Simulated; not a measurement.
Molecular dynamics on a 1×1×1 supercell (3 atoms) of WN2 (R-3m), relaxed with r2SCAN+rVV10. Forces come from PBE: constant energy and volume (NVE), velocities drawn at 600 K, steps of 3 fs. Classical nuclei, no spin polarisation; a few dozen steps show the first response, not equilibrium.

```yaml
crystal:
  lattice:
    - [1.5021475338, 0.867265283, 4.7386986538]
    - [-1.5021475338, 0.867265283, 4.7386986538]
    - [0.0, -1.734530566, 4.7386986537]
  atoms:
    - { symbol: W, position: [0.0, 0.0, 0.0] }
    - { symbol: "N", position: [0.2610900825, 0.2610900825, 0.2610900825] }
    - { symbol: "N", position: [0.7389099175, 0.7389099175, 0.7389099175] }
kpoints:
  mp_grid: { grid: [6, 6, 6] }
hamiltonian:
  xc: pbe
scf:
  occupations: { method: fermi_dirac, width: 0.052 }
md:
  ensemble: nve
  temperature: 600
  timestep: 3.0
  n_steps: 20
  initial_velocities: maxwell_boltzmann
  seed: 4554
```

Command: `dft run input.yaml --threads 4 --pin off --max-ram 3686MiB --backend cpu --events-out ev --progress --plain --runs-dir out`. It took 36 s on 4 threads of Arm Neoverse V1, with other jobs on the host; peak host memory 0.43 GiB.

```tsv
step	t (fs)	T (K)	free energy F from step 0 (meV/atom)	kinetic energy (meV/atom)	largest force (eV/Å)
0	0	600	0.0	51.7	0.31
1	3	584	1.3	50.3	0.78
2	6	571	2.3	49.2	1.13
3	9	566	2.8	48.7	1.33
4	12	577	1.9	49.7	1.41
5	15	614	-1.3	52.9	1.51
6	18	675	-6.6	58.1	1.53
7	21	749	-13.1	64.6	1.42
8	24	818	-19.2	70.5	1.18
9	27	855	-22.5	73.6	0.88
10	30	842	-21.4	72.6	0.94
11	33	780	-16.0	67.2	1.04
12	36	688	-7.8	59.2	1.32
13	39	591	0.6	50.9	1.58
14	42	508	7.7	43.8	1.65
15	45	438	13.7	37.7	1.55
16	48	364	20.0	31.4	1.33
17	51	274	27.7	23.6	1.12
18	54	177	36.3	15.2	1.20
19	57	102	43.0	8.8	1.43
20	60	89	44.2	7.7	1.52
```

The temperature goes from 600 K to 89 K in 60 fs. The conserved energy stays within 0.75 meV an atom. 

Positions (Å) and forces (eV/Å) at step 20:
```
W   -0.020   0.048  -0.005     1.178  -0.111  -0.114
N    0.218  -0.136   3.683    -0.972  -1.117  -0.335
N    0.046  -0.499  10.594    -0.206   1.228   0.449
```
